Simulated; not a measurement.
# BaAu$_{2}$: strain energy, fitted

BaAu$_{2}$, P6/mmm, a = 4.880 Å, c = 4.236 Å. The structure is a COD entry; whether it is the stable form wasn't checked. The program: PBE, PAW, 420 eV, Γ-centred 12×12×10 mesh on 3 atoms, Gaussian smearing 0.10 eV; no spin polarisation. Series: equal strain along all axes, cell held, atoms fixed by symmetry; x is the strain in per cent. y is the free energy over the unstrained cell, V0 = 29.115 Å³/atom.

```tsv
x (%)	y (meV/atom)
-6.0	?
-4.0	76.12
-2.0	17.46
0.0	0.00
2.0	14.92
4.0	55.02
6.0	114.41
```

**Question.** Fit y = c2 x² + c3 x³ to the other rows, turn c2 into a modulus, and predict the missing energy.

**Answer.** Least squares on the rows shown. y = 4.1141 x² − 0.15733 x³. In eV per unit strain² c2 is 41.14; the stiffness is B for this strain (E = 9/2 B V0 ε², shape held): 2 × 41.14 × 160.2 / (9 × 29.115) = 50 GPa. At x = -6.0 the fit asked for gives 182.09 meV/atom. The run gave 186.79 meV/atom, so the fit is 4.70 meV/atom too low, 2.5 % of the span of the series, against an rms of 0.40 meV/atom on the fitted rows. The row lies outside the fitted range. With a term in x⁴ added, a fit to the same known rows predicts 185.63 meV/atom, so most of the miss is curvature that the known rows already hold.

Spin–orbit coupling is left out, which can shift energies with elements as heavy as these.

Cost: 7 of the runs behind this (PBE single point; inputs of 3 atoms) took 15 to 27 s of wall time each (median 21 s), on one thread (processor not recorded). The program was a development build.
